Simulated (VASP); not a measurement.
**ZrOs: electric field gradients with PBE**

The system is ZrOs.

```
Zr Os
1.0
     3.21890    0.00000    0.00000
     0.00000    3.21890    0.00000
     0.00000    0.00000    3.21890
Zr Os
1 1
Direct
  0.50000 0.50000 0.50000
  0.00000 0.00000 0.00000
```

The cell isn't the ideal one: volume scaled by 0.96, crystal datasets.

```json
{
 "Program": "VASP 6.6.1",
 "Task": "electric field gradients",
 "Functional": "PBE",
 "Potentials or basis": "VASP PAW PBE potentials, release 64 (Zr_sv, Os)",
 "Cutoff": "520 eV",
 "k mesh": "13 × 13 × 13",
 "Occupations": "fermi-dirac, width 0.05 eV",
 "Spin": "no spin polarisation",
 "Dipole correction": "no",
 "Further INCAR settings": "ALGO = Normal; EDIFF = 1e-08; NBANDS = 17"
}
```

- Pressure: 13.9 GPa
- Band gap on the k mesh: none (metal or under the smearing width)

Levels at points of the mesh, in eV from the Fermi level:
| k point | band 7 | band 8 | band 9 | band 10 | band 11 | band 12 | band 13 | band 14 |
| --- | --- | --- | --- | --- | --- | --- | --- | --- |
| (0.00, 0.00, 0.00) | -5.52 | -1.71 | -1.71 | -1.71 | 2.20 | 2.20 | 5.42 | 5.42 |

Electric field gradients, principal values (V/Å²):
| atom | Vxx | Vyy | Vzz |
| --- | --- | --- | --- |
| 1 Zr | 0.000 | 0.000 | 0.000 |
| 2 Os | 0.000 | 0.000 | 0.000 |

It took 54 s on 1 thread of AMD EPYC 7R43 64-Core Processor (Zen 3), on a shared host, peak memory 0.14 GiB.

The run has no spin-orbit coupling, so splittings on Os are missing.
